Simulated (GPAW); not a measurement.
Crystal: TlI.

```
CELL_PARAMETERS angstrom
4.19800 0.00000 0.00000
0.00000 4.19800 0.00000
0.00000 0.00000 4.19800
ATOMIC_POSITIONS crystal
Tl 0.00000 0.00000 0.00000
I 0.50000 0.50000 0.50000
```

Base run:

| Quantity | Value |
| --- | --- |
| Program | GPAW 26.7.0 |
| Functional | TB-mBJ |
| Potentials or basis | GPAW PAW data sets for LDA (gpaw-data 1.2.1) |
| Cutoff | 600 eV |
| Basis | pw |
| k mesh | 6 × 6 × 6 |
| Occupations | fermi-dirac, width 0.05 eV |
| Spin | no spin polarisation |

Its results: band gap on the k mesh 2.25 eV, indirect (least direct gap 2.63 eV).

**Question.** The run is repeated on the same cell with these changes: functional from TB-mBJ to r2SCAN; potentials or basis from GPAW PAW data sets for LDA (gpaw-data 1.2.1) to GPAW PAW data sets (gpaw-data 1.2.1). What comes out?

**Answer.** Band gap on the k mesh 1.93 eV, indirect (least direct gap 2.37 eV).

Caveats: spin-orbit coupling is left out, which as a rule narrows the gap of such compounds by several tenths of an eV; a model potential gives levels but no total energy (some runs).

Wall-clock times with 2 atoms in the input: TB-mBJ single point, 37 s; r2SCAN band structure, 3.5 min. They ran on one thread of Arm Neoverse V2. This isn't a like-for-like benchmark. The hosts were shared, so the times are rough.
